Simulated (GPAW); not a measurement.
Set up this calculation in GPAW 26.7.0, as an ASE script.

| Quantity | Value |
| --- | --- |
| Task | equation of state |
| Functional | rSCAN |
| Potentials or basis | GPAW PAW data sets (gpaw-data 1.2.1) |
| Cutoff | 600 eV |
| Basis | pw |
| k mesh | 9 × 9 × 9 |
| Occupations | fermi-dirac, width 0.05 eV |
| Spin | no spin polarisation |
| Maxiter | 150 |
| Eos scales | [0.94, 0.96, 0.98, 1.0, 1.02, 1.04, 1.06] |

The structure of Pb lies in POSCAR:

```
Pb
1.0
    0.0000000000      2.4750200000      2.4750200000
    2.4750200000      0.0000000000      2.4750200000
    2.4750200000      2.4750200000      0.0000000000
Pb
1
Direct
    0.0000000000      0.0000000000      0.0000000000
```

These files were run (other wordings do the same):

run.py

```python
from ase.eos import EquationOfState
from ase.io import Trajectory, read
from ase.units import GPa
from gpaw import GPAW, PW

atoms = read('POSCAR')

traj = Trajectory('eos.traj', 'w')
volumes, energies = [], []
for x in [0.94, 0.96, 0.98, 1.0, 1.02, 1.04, 1.06]:
    a = atoms.copy()
    a.set_cell(atoms.cell * x**(1 / 3), scale_atoms=True)
    calc = GPAW(mode=PW(600),
                xc='MGGA_X_RSCAN+MGGA_C_RSCAN',
                kpts={'size': (9, 9, 9), 'gamma': True},
                occupations={'name': 'fermi-dirac', 'width': 0.05},
                nbands=14,
                convergence={'density': 1e-05, 'energy': 1e-05},
                maxiter=150,
                txt=f'eos-{x:.2f}.txt')
    a.calc = calc
    energies.append(a.get_potential_energy(force_consistent=True))
    volumes.append(a.get_volume())
    p = -a.get_stress()[:3].mean() / GPa
    calc.write(f'eos-{x:.2f}.gpw')
    traj.write(a)
    print(f'{x:.2f} {volumes[-1]:10.4f} A^3 {energies[-1]:14.6f} eV {p:9.3f} GPa', flush=True)

v0, e0, B = EquationOfState(volumes, energies, eos='birchmurnaghan').fit()
print(f'V0 = {v0:.4f} A^3, E0 = {e0:.6f} eV, B0 = {B / GPa:.2f} GPa')
```

Potentials or basis: GPAW PAW data sets (gpaw-data 1.2.1), pw.

Command:

```bash
$ OMP_NUM_THREADS=1 python run.py
```

It gave:

```yaml
Equilibrium_volume: "31.08 Å³/atom (rough: see the caveat)"
Bulk_modulus: 45 GPa (rough)
```

Caveat: the PAW data sets were made with another functional, which shifts forces and pressure a little.

Run time: 4.7 min on 1 thread of Arm Neoverse V1 (shared host), peak memory 0.74 GiB.
